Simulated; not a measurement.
# TePtSe (P3m1): further runs

The runs below take TePtSe through single point, equation of state, with PBE.

Everything below comes from runs of the program. Logs are shortened: lines on timing, memory, paths and dates and some standing lists are left out, and cuts for length are marked.

**1. The structure**

The structure is trigonal, space group P3m1 (No. 156). Conventional cell: a = 3.908 Å, b = 3.908 Å, c = 5.342 Å, α = 90.00°, β = 90.00°, γ = 120.00°. Pt (site symmetry 3m) has 3 Se at 2.59 Å and 3 Te at 2.65 Å as nearest neighbours. Te (site symmetry 3m) is surrounded by 3 Pt at 2.65 Å. Around Se (site symmetry 3m) lie 3 Pt at 2.59 Å.

The cell comes from a database or a generator and needn't be the stable form of this composition.

**2. Single point, PBE, 22.14 Å³/atom (volume scaled by 0.94)**

Input file input.yaml:

```yaml
crystal:
  lattice:
    - [3.8278967096, 0.0, 0.0]
    - [-1.9139483548, 3.3150557936, 0.0]
    - [0.0, 0.0, 5.2333550116]
  atoms:
    - { symbol: Pt, position: [0.3333333333, 0.6666666667, 0.99248566] }
    - { symbol: Te, position: [0.0, 0.0, 0.25261467] }
    - { symbol: Se, position: [0.6666666667, 0.3333333333, 0.75489867] }
hamiltonian:
  xc: pbe
  pseudopotentials: { kind: paw }
kpoints:
  mp_grid: { grid: [8, 8, 5] }
scf:
  occupations: { method: fermi_dirac, width: 0.05 }
output:
  forces: true
  stress: true
  eigenvalues: true
```

Potentials or basis: built-in PAW.

On the command line:

```
$ dft run input.yaml --threads 2 --pin off --max-ram 5632MiB --backend cpu --events-out ev --progress --plain --runs-dir out
```

The program printed:

```text
Warning: RAYON_NUM_THREADS=2 ignored (pool sized by the plan → 2); use --threads N
Engine: dft, x86_64-unknown-linux-gnu
Pseudopotentials: kind: paw
Pseudopotential: Pt, paw, valence charge 18, recommended cutoff 420 eV (normal), Pt.paw
Pseudopotential: Te, paw, valence charge 16, recommended cutoff 420 eV (normal), Te.paw
Pseudopotential: Se, paw, valence charge 16, recommended cutoff 420 eV (normal), Se.paw
Functional definition: PBE
  parameter kappa = 0.804
  parameter beta = 0.06672455060314922
  exchange = pbe_x(kappa = kappa, mu = beta*pi^2/3)
  correlation = pbe_c(beta = beta)
Crystal: 3 atoms, lattice volume = 66.410 Å³
Basis set: ecut = 420 eV, 1289 PW (Γ), exchange–correlation on 54×54×72 points (8 copies of the dense FFT grid, shifted against one another)
Bands: 30, of which v1, the nominal top of the filled ones, is band 25 counted from 1 (24 counted from 0)
Symmetry: 6 space group operations
Space group: P3m1 (ITA 156), of the structure as read, at distance tolerance 4.0e-5 Å
k-points: 40 of 320 (time reversal used)
Non-local potential: Pt, projectors of the file, l = 0: 3, l = 1: 2, l = 2: 2, l = 3: 1
Non-local potential: Te, projectors of the file, l = 0: 2, l = 1: 2, l = 2: 2, l = 3: 2
Non-local potential: Se, projectors of the file, l = 0: 2, l = 1: 2, l = 2: 3, l = 3: 1
PAW form: soft (Blöchl's): semilocal exchange-correlation on the pseudo side does not see the compensation charge
PAW one-centre angular grid: Pt, 590 points (default); XC on 64 Gauss nodes
PAW one-centre angular grid: Te, 590 points (default); XC on 64 Gauss nodes
PAW one-centre angular grid: Se, 590 points (default); XC on 64 Gauss nodes
Initial density: superposition of atomic densities (neutral atoms: chi_scale 0, normalization atom), corrected by the library's trained network
Initial wavefunctions: pseudopotential atomic-orbital guess
Functional: x = pbe(κ = 0.804, μ = 0.2195149727645171), c = pbe(β = 0.06672455060314922)
SCF iter   1: F=—  HF=-24973.014915 eV  |F-HF|=—  |Δ(HF+E_count)|=         —  Δρ=2.50e-3  dr2=4.28e-3  ethr=1.77e-3  ⟨swp⟩=6.4  Hψ=5182  notcnv=0
preconditioner: auto → LDOS  [metal: Δε(μ)=0.119 eV  Ē_g=9.701 eV  σ=0.050 eV  W_gap=0.45  n_scr=22 (ndim 8)  ℏωp=21.4 eV  f_vac=0.023  D(μ)=0.81/eV (n_scr^D=2)  β→1.0]
SCF iter   2: F=—  HF=-24973.015865 eV  |F-HF|=—  |Δ(HF+E_count)|=   9.50e-4  Δρ=1.57e-3  dr2=2.63e-3  ethr=8.55e-6  ⟨swp⟩=2.0  Hψ=2675  notcnv=0  defer=5
SCF iter   3: F=—  HF=-24973.015110 eV  |F-HF|=—  |Δ(HF+E_count)|=   7.55e-4  Δρ=3.18e-4  dr2=9.72e-5  ethr=5.26e-6  ⟨swp⟩=2.0  Hψ=1854  notcnv=0  defer=5
SCF iter   4: F=—  HF=-24973.015082 eV  |F-HF|=—  |Δ(HF+E_count)|=   2.78e-5  Δρ=7.85e-5  dr2=4.85e-6  ethr=1.94e-7  ⟨swp⟩=2.0  Hψ=1835  notcnv=0  defer=5
SCF iter   5: F=—  HF=-24973.015084 eV  |F-HF|=—  |Δ(HF+E_count)|=   1.88e-6  Δρ=1.91e-5  dr2=1.94e-7  ethr=9.70e-9  ⟨swp⟩=2.0  Hψ=1759  notcnv=0  defer=5
SCF iter   6: F=-24973.015084 eV  HF=-24973.015084 eV  |F-HF|=1.06e-8  |Δ(HF+E_count)|=   2.53e-7  Δρ=5.37e-6  dr2=1.93e-8  ethr=2.00e-10  ⟨swp⟩=6.5  Hψ=5100  notcnv=0
SCF 1 converged in 6 iterations: F = -24973.015084 eV  dr2 = 1.93e-8
SCF converged after 6 iterations
Free energy (F): -24973.015084 eV
Harris-Foulkes:  -24973.015084 eV  (|F-HF|=1.06e-8)
Internal energy: -24973.008083 eV  (E = F + TS)
E sigma→0 (E₀):  -24973.011584 eV
Entropy (-TS):   -0.007001 eV (-2.334 meV/atom)
Fermi energy:    13.864949 eV
--- Per-component energies (eV) ---
  E_band       = -818.778692
  E_kinetic    = 941.375129
  E_local      = -5733.762426  (includes V_loc(G=0)·N_el)
  E_nonlocal   = -705.945285
  E_hartree    = 2819.710921
  E_xc         = -492.582189
  E_vxc        = -508.308837  (∫ρ·V_xc dr)
  E_paw        = -16028.740933  (= ΣΔE_a)
  E_vpaw       = -451.556312  (= ΣTr[D̂ρ^β])
  E_aug_tail   = -0.000591  (compensation charges beyond the density's cutoff)
  E_ewald      = -5773.062710
  E_smearing   = -0.007001  (= −TS)
  E_closure    = 0.000000  (closes the sum)
  Σ components = -24973.015084   (vs F -24973.015084, Δ=0.00e0)
--- Forces (eV/Å), atoms counted from 1 ---
  atom   1  Pt    -0.00000000    -0.00000000    -0.33351468
  atom   2  Te     0.00000000     0.00000000     1.12327821
  atom   3  Se    -0.00000000    -0.00000000    -0.78975510
  max |Σ_I F_I| component: 8.44e-6 eV/Å
--- Stress (GPa, compression-positive) ---
       11.264548       0.000000       0.000000
        0.000000      11.264548       0.000000
        0.000000       0.000000       7.237432
  P = ⅓ Tr σ = 9.9222 GPa (99.222 kbar)
--- Band table (eV; the first three rows and the last of 40) ---
  k-point 0: bands = ["-85.6370", "-39.9024", "-39.9024", "-39.8274", "-34.6232", "-34.6232", "-34.6215", "-34.6196", "-34.6196", "-23.8882", "-23.8882", "-23.8653", "-23.8653", "-23.8569", "-1.3190", "1.9283", "6.6858", "7.5328", "7.5328", "9.7331", "9.7331", "11.0527", "13.0422", "13.0422", "14.5948", "15.3931", "15.3931", "16.8610", "18.6536", "20.4305"]
  k-point 1: bands = ["-85.6370", "-39.9024", "-39.9024", "-39.8274", "-34.6232", "-34.6232", "-34.6215", "-34.6196", "-34.6196", "-23.8882", "-23.8882", "-23.8653", "-23.8653", "-23.8568", "-1.1878", "1.5391", "7.2610", "7.5512", "7.5512", "9.7239", "9.7239", "11.0556", "12.8719", "12.8719", "13.7320", "15.6893", "15.6893", "17.2669", "19.2787", "20.2723"]
  k-point 2: bands = ["-85.6370", "-39.9024", "-39.9024", "-39.8274", "-34.6232", "-34.6232", "-34.6215", "-34.6196", "-34.6196", "-23.8882", "-23.8882", "-23.8654", "-23.8654", "-23.8568", "-0.9040", "0.9151", "7.5816", "7.5816", "8.3028", "9.7101", "9.7101", "11.0222", "12.4876", "12.6372", "12.6372", "16.1821", "16.1821", "18.0343", "19.9212", "19.9212"]
  k-point 39: bands = ["-85.6368", "-39.9082", "-39.9064", "-39.8268", "-34.6236", "-34.6231", "-34.6214", "-34.6195", "-34.6194", "-23.8861", "-23.8837", "-23.8665", "-23.8650", "-23.8528", "0.2033", "1.8390", "6.9120", "7.5055", "8.0075", "9.0525", "9.4183", "9.9229", "10.2030", "11.1159", "11.4130", "15.1751", "16.0391", "19.0502", "20.5342", "20.9125"]
```

Run time: 4.4 s. Hardware: 2 threads of Intel Xeon Platinum 8375C at 2.90GHz (Ice Lake), shared host; peak memory 0.44 GiB.

What came out:

```yaml
Free_energy: -24973.0151 eV
Pressure: 9.9 GPa
Largest_force: 1.123 eV/Å
Band_gap_on_the_k_mesh: none (metal or under the smearing width)
```

Caveat: forces of over 1 eV/Å show positions far from the minimum, so gaps and moduli don't describe the material at rest.

**3. Single point, PBE, 22.61 Å³/atom (volume scaled by 0.96)**

input.yaml, as its differences from that of step 2:

```diff
@@ -2,5 +2,5 @@
   lattice:
-    - [3.8278967096, 0.0, 0.0]
-    - [-1.9139483548, 3.3150557936, 0.0]
-    - [0.0, 0.0, 5.2333550116]
+    - [3.8548546168, 0.0, 0.0]
+    - [-1.9274273084, 3.3384020261, 0.0]
+    - [0.0, 0.0, 5.2702108387]
   atoms:
```

Potentials or basis: built-in PAW.

On the command line:

```
$ dft run input.yaml --threads 2 --pin off --max-ram 5632MiB --backend cpu --events-out ev --progress --plain --runs-dir out
```

Run time: 4.5 s. Hardware: 2 threads of Intel Xeon Platinum 8375C at 2.90GHz (Ice Lake), shared host; peak memory 0.44 GiB.

It converged, with:

* Free energy: -24973.0893 eV
* Pressure: 7.0 GPa
* Largest force: 0.811 eV/Å
* Band gap on the k mesh: none (metal or under the smearing width)

**4. Single point, PBE, 23.08 Å³/atom (volume scaled by 0.98)**

input.yaml, as its differences from that of step 3:

```diff
@@ -2,5 +2,5 @@
   lattice:
-    - [3.8548546168, 0.0, 0.0]
-    - [-1.9274273084, 3.3384020261, 0.0]
-    - [0.0, 0.0, 5.2702108387]
+    - [3.8814406612, 0.0, 0.0]
+    - [-1.9407203306, 3.3614262159, 0.0]
+    - [0.0, 0.0, 5.3065582689]
   atoms:
```

On the command line:

```
$ dft run input.yaml --threads 2 --pin off --max-ram 5632MiB --backend cpu --events-out ev --progress --plain --runs-dir out
```

Wall time 4.1 s (2 threads of Intel Xeon Platinum 8375C at 2.90GHz (Ice Lake), shared host); peak memory 0.43 GiB.

It converged, with:

```
Free energy            : -24973.1391 eV
Pressure               : 4.4 GPa
Largest force          : 0.525 eV/Å
Band gap on the k mesh : none (metal or under the smearing width)
```

**5. Single point, PBE, 23.55 Å³/atom**

input.yaml, as its differences from that of step 4:

```diff
@@ -2,5 +2,5 @@
   lattice:
-    - [3.8814406612, 0.0, 0.0]
-    - [-1.9407203306, 3.3614262159, 0.0]
-    - [0.0, 0.0, 5.3065582689]
+    - [3.9076674072, 0.0, 0.0]
+    - [-1.9538337036, 3.3841392442, 0.0]
+    - [0.0, 0.0, 5.34241448]
   atoms:
@@ -20 +20,5 @@
   eigenvalues: true
+  write_density: true
+  write_potential: true
+  elf: true
+  volumetric_format: npy
```

On the command line:

```
$ dft run input.yaml --threads 2 --pin off --max-ram 5632MiB --backend cpu --events-out ev --progress --plain --runs-dir out
```

Wall time 4.5 s (2 threads of Intel Xeon Platinum 8375C at 2.90GHz (Ice Lake), shared host); peak memory 0.45 GiB.

Results (log left out):

* Free energy: -24973.1671 eV
* Pressure: 2.0 GPa
* Largest force: 0.264 eV/Å
* Band gap on the k mesh: none (metal or under the smearing width)

**6. Single point, PBE, 24.02 Å³/atom (volume scaled by 1.02)**

input.yaml, as its differences from that of step 5:

```diff
@@ -2,5 +2,5 @@
   lattice:
-    - [3.9076674072, 0.0, 0.0]
-    - [-1.9538337036, 3.3841392442, 0.0]
-    - [0.0, 0.0, 5.34241448]
+    - [3.9335467535, 0.0, 0.0]
+    - [-1.9667733767, 3.4065514155, 0.0]
+    - [0.0, 0.0, 5.3777957395]
   atoms:
@@ -20,5 +20 @@
   eigenvalues: true
-  write_density: true
-  write_potential: true
-  elf: true
-  volumetric_format: npy
```

Potentials or basis: built-in PAW.

On the command line:

```
$ dft run input.yaml --threads 2 --pin off --max-ram 5632MiB --backend cpu --events-out ev --progress --plain --runs-dir out
```

Run time: 4 s. Hardware: 2 threads of Intel Xeon Platinum 8375C at 2.90GHz (Ice Lake), shared host; peak memory 0.44 GiB.

Results (log left out):

* Free energy: -24973.1757 eV
* Pressure: 0.0 GPa
* Largest force: 0.065 eV/Å
* Band gap on the k mesh: none (metal or under the smearing width)

**7. Single point, PBE, 24.49 Å³/atom (volume scaled by 1.04)**

input.yaml, as its differences from that of step 6:

```diff
@@ -2,5 +2,5 @@
   lattice:
-    - [3.9335467535, 0.0, 0.0]
-    - [-1.9667733767, 3.4065514155, 0.0]
-    - [0.0, 0.0, 5.3777957395]
+    - [3.9590899806, 0.0, 0.0]
+    - [-1.9795449903, 3.4286724991, 0.0]
+    - [0.0, 0.0, 5.4127174695]
   atoms:
```

On the command line:

```
$ dft run input.yaml --threads 2 --pin off --max-ram 5632MiB --backend cpu --events-out ev --progress --plain --runs-dir out
```

Wall time 5.2 s (2 threads of Intel Xeon Platinum 8375C at 2.90GHz (Ice Lake), shared host); peak memory 0.45 GiB.

Results (log left out):

```yaml
Free_energy: -24973.1670 eV
Pressure: -1.9 GPa
Largest_force: 0.204 eV/Å
Band_gap_on_the_k_mesh: none (metal or under the smearing width)
```

**8. Single point, PBE, 24.96 Å³/atom (volume scaled by 1.06)**

input.yaml, as its differences from that of step 7:

```diff
@@ -2,5 +2,5 @@
   lattice:
-    - [3.9590899806, 0.0, 0.0]
-    - [-1.9795449903, 3.4286724991, 0.0]
-    - [0.0, 0.0, 5.4127174695]
+    - [3.9843077941, 0.0, 0.0]
+    - [-1.9921538971, 3.4505117662, 0.0]
+    - [0.0, 0.0, 5.4471943065]
   atoms:
```

On the command line:

```
$ dft run input.yaml --threads 2 --pin off --max-ram 5632MiB --backend cpu --events-out ev --progress --plain --runs-dir out
```

Run time: 4.6 s. Hardware: 2 threads of Intel Xeon Platinum 8375C at 2.90GHz (Ice Lake), shared host; peak memory 0.43 GiB.

It converged, with:

```
Free energy            : -24973.1431 eV
Pressure               : -3.5 GPa
Largest force          : 0.391 eV/Å
Band gap on the k mesh : none (metal or under the smearing width)
```

**9. Equation of state, PBE**

Potentials or basis: built-in PAW.

This step only gathers the single runs of the series.

Results:

- Equilibrium volume: 24.01 Å³/atom
- Bulk modulus at fixed shape and positions: 100 GPa
- Pressure derivative of the bulk modulus: 5.0

Energy against volume, from the lowest point:
```tsv
volume (Å³/atom)	energy (meV/atom)
22.137	53.53
22.608	28.78
23.079	12.19
23.550	2.86
24.021	0.00
24.492	2.88
24.962	10.87
```

Caveat: the cell was scaled at fixed shape and fractional positions, which overstates the stiffness of a crystal with free parameters, most of all of layers and chains. The run has no spin-orbit coupling, so splittings on Pt, Te are missing.
